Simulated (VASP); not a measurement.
## TiB: density of states with PBE

Crystal: TiB.

```
CELL_PARAMETERS angstrom
0.00000 2.10100 2.10100
2.10100 0.00000 2.10100
2.10100 2.10100 0.00000
ATOMIC_POSITIONS crystal
Ti 0.75000 0.75000 0.75000
B 0.00000 0.00000 0.00000
```

```json
{"Program": "VASP 6.6.1", "Task": "density of states", "Functional": "PBE", "Potentials or basis": "VASP PAW PBE potentials, release 64 (Ti_sv, B)", "Cutoff": "520 eV", "k mesh": "13 × 13 × 13", "Occupations": "fermi-dirac, width 0.05 eV", "Spin": "no spin polarisation", "Dipole correction": "no", "k mesh for the DOS": "20 × 20 × 20", "Occupations for the DOS": "tetrahedron", "Further INCAR settings": "ALGO = Fast; EDIFF = 1e-06"}
```

```
Valence electrons inside the program's atomic spheres : Ti 11.29; B 2.34
```

Levels at points of the mesh, in eV from the Fermi level:
```
           k point  band 5  band 6  band 7  band 8  band 9  band 10  band 11
(0.00, 0.00, 0.00)   -9.04   -1.94   -1.94   -1.94    3.29     3.29    12.30
(0.50, 0.00, 0.00)   -5.64   -2.48   -1.24   -1.24    4.19     4.19     5.92
(0.50, 0.50, 0.00)   -4.71   -4.30    1.07    1.89    1.89     4.76     6.13
```

States per cell in windows of 1 eV (zero at the Fermi level; states under -8 eV left out):
```csv
from (eV),total,Ti1_d,B2_p,B2_s,Ti1_p,Ti1_s,B2_d
-8.0,0.18,0.00,0.00,0.06,0.01,0.04,0.00
-7.0,0.30,0.02,0.01,0.11,0.02,0.06,0.00
-6.0,0.70,0.12,0.02,0.27,0.06,0.09,0.00
-5.0,0.81,0.24,0.03,0.32,0.08,0.04,0.00
-4.0,0.84,0.33,0.17,0.07,0.05,0.01,0.00
-3.0,1.16,0.42,0.27,0.06,0.11,0.02,0.00
-2.0,1.78,0.93,0.49,0.01,0.06,0.04,0.00
-1.0,1.23,0.61,0.34,0.00,0.06,0.02,0.00
0.0,0.83,0.37,0.21,0.01,0.08,0.01,0.00
1.0,0.71,0.31,0.20,0.00,0.07,0.01,0.00
2.0,1.15,0.77,0.13,0.00,0.04,0.02,0.00
3.0,0.94,0.78,0.04,0.00,0.01,0.01,0.00
4.0,1.46,1.27,0.07,0.00,0.02,0.02,0.00
5.0,0.70,0.41,0.09,0.01,0.03,0.07,0.00
6.0,0.66,0.33,0.13,0.01,0.05,0.06,0.00
7.0,0.21,0.08,0.05,0.00,0.02,0.02,0.00
```

It took 40 s on 1 thread of Intel(R) Xeon(R) Platinum 8559C (Emerald Rapids), with other jobs on the host, peak memory 0.18 GiB.

Caveat: the cell as given lies far from equilibrium.
